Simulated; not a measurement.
## NiO2: the effect of functional

NiO2:

```xyz
3
Lattice="2.7988 0.0000 0.0000 -1.3994 2.4238 0.0000 0.0000 0.0000 4.6183" Properties=species:S:1:pos:R:3 pbc="T T T"
Ni    0.0000    0.0000    2.3091
O     0.0000    1.6159    1.3576
O     1.3994    0.8079    3.2607
```

The cell comes from a database or a generator and needn't be the stable form of this composition.

Alike in all runs:

| Property | Result |
| --- | --- |
| Program | unnamed code |
| Task | band structure |
| Potentials or basis | built-in PAW |
| k mesh | 8 × 8 × 5 |
| Occupations | fermi-dirac, width 0.05 eV |
| Spin | collinear spin, ferromagnetic start |
| Starting moments | [1.0, 0.0, 0.0] μB |

Task: One run gave: gap on the mesh 1.45 eV; pressure -5.4 GPa; largest force 0.43 eV/Å. Which functional did it use?
A. revPBE
B. r2SCAN
C. BLYP

Result: B.

```csv
functional,cutoff,gap on the mesh (eV),pressure (GPa),largest force (eV/Å)
revPBE,420 eV (not typed: the program's choice for these potentials),1.06,6.7,0.13
BLYP,420 eV (not typed: the program's choice for these potentials),1.09,8.7,0.25
r2SCAN,500 eV (not typed: the program's choice for these potentials),1.45,-5.4,0.43
```

Caveats: the PAW data sets come from PBE, with cores solved anew for the run's functional, which leaves a small shift of forces and pressure; the starting moments weren't kept; the magnetic or orbital state may not be the lowest (some runs).

A k mesh can miss the band edges.

Wall time of the runs with 3 atoms in the input: BLYP band structure, 5.1 s; revPBE band structure, 6.3 s; r2SCAN band structure, 12 s. They ran on 2 threads of Arm Neoverse V1. Launch command: `dft run input.yaml --threads 2 --pin off --max-ram 5632MiB --backend cpu --events-out ev --progress --plain --runs-dir out`. This isn't a like-for-like benchmark. The hosts were shared, so the times are rough. The program was a development build.
